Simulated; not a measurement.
TaF$_{3}$ as a strained film

Level of theory: DFT PBEsol, scalar-relativistic, plane waves, PAW. Run with 420 eV cutoff, 14×14×14 k-mesh, Gaussian smearing of 0.10 eV, no spin polarisation.

Reference structure (relaxed):

```xyz
4
Lattice="4.0755 0.0000 0.0000 0.0000 4.0755 0.0000 0.0000 0.0000 4.0755" Properties=species:S:1:pos:R:3 pbc="T T T"
Ta    0.0000    0.0000    0.0000
F     2.0378    0.0000    0.0000
F     0.0000    2.0378    0.0000
F     0.0000    0.0000    2.0378
```

The a-b plane is strained alike in both directions, as on a substrate, while c and the atoms relax within the symmetry that the strain leaves. Stress is positive in compression; energies are free energies at the smearing used, per atom. In a metal the modulus and the response of c depend on the k mesh and the smearing, and in simple metals such as Al they can be off by tens of per cent.

Spin–orbit coupling is left out, which can shift energies with elements as heavy as these.

```csv
strain (%),c (Å),σ in plane (GPa),ΔE (meV/atom)
-6.0,4.1337,27.35,148.87
-4.0,4.1111,16.12,61.52
-2.0,4.0921,7.12,14.32
+0.0,4.0755,0.01,0.00
+2.0,4.0614,-5.56,12.37
+4.0,4.0480,-9.82,46.12
+6.0,4.0348,-13.02,96.73
```

Problem. Get the biaxial modulus twice, from the stresses and from the energies of the innermost pair.

Solution. From stress: M = −Δσ/Δε = (7.12 − (-5.56)) / 0.040 = 317 GPa. Two in-plane directions each store σε/2, so the energy density is Mε²: M = (mean ΔE)/(V ε²) = 13.35 meV / (16.923 Å³ × 0.020²) × 0.16022 GPa Å³/meV = 316 GPa. The two agree.

Problem. How well does Mε², with M from the stresses, predict the outermost points?

Solution. 120.6 meV predicted against 148.9 computed at -6.0 %; 120.6 meV predicted against 96.7 computed at +6.0 %. Compression costs more than stretching, the usual sign of bonds that stiffen as they shorten.

Problem. How does c respond, and up to what thickness can a film with 1 % or 2 % misfit stay coherent on a thick substrate?

Solution. c answers with ε_c = −0.19 ε. In an isotropic solid that ratio is 2ν/(1 − ν), so ν = r/(2 + r) = 0.09. A film of thickness h stores Mε²h per area, 31.7 mJ/m² per nm at 1 %. The Matthews–Blakeslee balance for pure edge misfit dislocations, h = b/(8πf(1 + ν)) × (ln(h/b) + 1), with b taken as the in-plane vector a = 4.08 Å, solved by iteration, gives 5.3 nm at f = 1 % and 1.9 nm at 2 %. This is an isotropic estimate in which the moduli cancel; the real Burgers vector, glide system, anisotropy and slow kinetics can shift it by a factor of a few, mostly upward.

Wall time of the runs with 4 atoms in the input, where recorded: PBEsol single point, 9.4 s on one thread of Arm Neoverse V1; PBEsol cell relaxation (6 runs), 86 s to 2.3 min each on one thread of Intel Xeon Platinum 8488C (Sapphire Rapids). Launch command: `dft run input.yaml --threads 1 --pin off --max-ram 2560MiB --backend cpu --events-out ev --progress --plain --runs-dir out`. The times give a sense of scale, and aren't a controlled comparison. The hosts were shared, and the program was a development build.
